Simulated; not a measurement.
HCl: distorted cells

All numbers below come from DFT PBEsol, scalar-relativistic, plane waves, PAW.

Settings: cutoff 420 eV, Γ-centred mesh 8×8×8 on the computed 2-atom cell, Gaussian smearing of 0.02 eV; no spin polarisation.

Reference cell:

```
H Cl
1.0
    -2.12537    2.87418    2.17190
     2.12537   -2.87418    2.17190
     2.12537    2.87418   -2.17190
H Cl
1 1
Direct
  0.68652 0.68652 0.00000
  0.98148 0.98148 0.00000
```

Each variant moves atoms of this cell by the vectors given, if any (Å), and then applies a symmetric strain (tensor components, Cartesian axes). The reference cell isn't relaxed at this level. Energies are per atom at zero smearing, counted from the lowest variant. Pressure is positive in compression.

1. strain (xx yy zz yz xz xy, %) -2.13 -2.92 -1.90 1.00 -0.17 -0.73; moves: H1 (0.001, 0.030, -0.005); Cl2 (-0.001, -0.030, 0.005)
2. strain (xx yy zz yz xz xy, %) -0.51 1.00 3.24 0.00 -0.26 0.00; moves: H1 (0.001, 0.000, -0.030); Cl2 (-0.001, 0.000, 0.030)
3. strain (xx yy zz yz xz xy, %) -3.58 0.24 -1.95 0.68 -1.29 -0.32; moves: H1 (0.023, -0.004, 0.019); Cl2 (-0.023, 0.004, -0.019)
4. strain (xx yy zz yz xz xy, %) -2.10 3.83 -8.13 0.00 0.00 0.00; moves: H1 (0.000, 0.000, 0.030); Cl2 (0.000, 0.000, -0.030)
5. strain (xx yy zz yz xz xy, %) 8.21 5.90 -1.94 0.00 0.00 0.00; moves: H1 (0.000, 0.000, 0.030); Cl2 (0.000, 0.000, -0.030)
6. strain (xx yy zz yz xz xy, %) 1.27 2.92 2.63 0.00 0.00 0.00; moves: H1 (0.000, 0.000, -0.150); Cl2 (0.000, 0.000, 0.150)

```tsv
result	ΔE (meV/atom)	P (GPa)	largest force (eV/Å)	gap on mesh (eV)
A	41.6	3.40	2.63	5.38
B	0.0	1.12	0.83	5.13
C	455.7	-6.66	4.11	2.91
D	48.2	-2.97	2.11	4.51
E	302.1	10.03	8.23	5.91
F	81.6	3.87	3.68	5.68
```

(1) Which variant gave which result?

Each cell of HCl holds molecules, and where no dispersion correction was added their binding is poorly described.

## Answers

(1) A is 3, B is 1, C is 6, D is 2, E is 4, F is 5.

Run times: 6 timed runs behind this (PBEsol single point; inputs of 2 atoms) took 7 to 22 s of wall time each (median 13 s), on one thread (processor not recorded). Launch command: `dft run input.yaml --threads 1 --pin off --max-ram 1331MiB --backend cpu --events-out ev --progress --plain --runs-dir out`. The program was a development build.
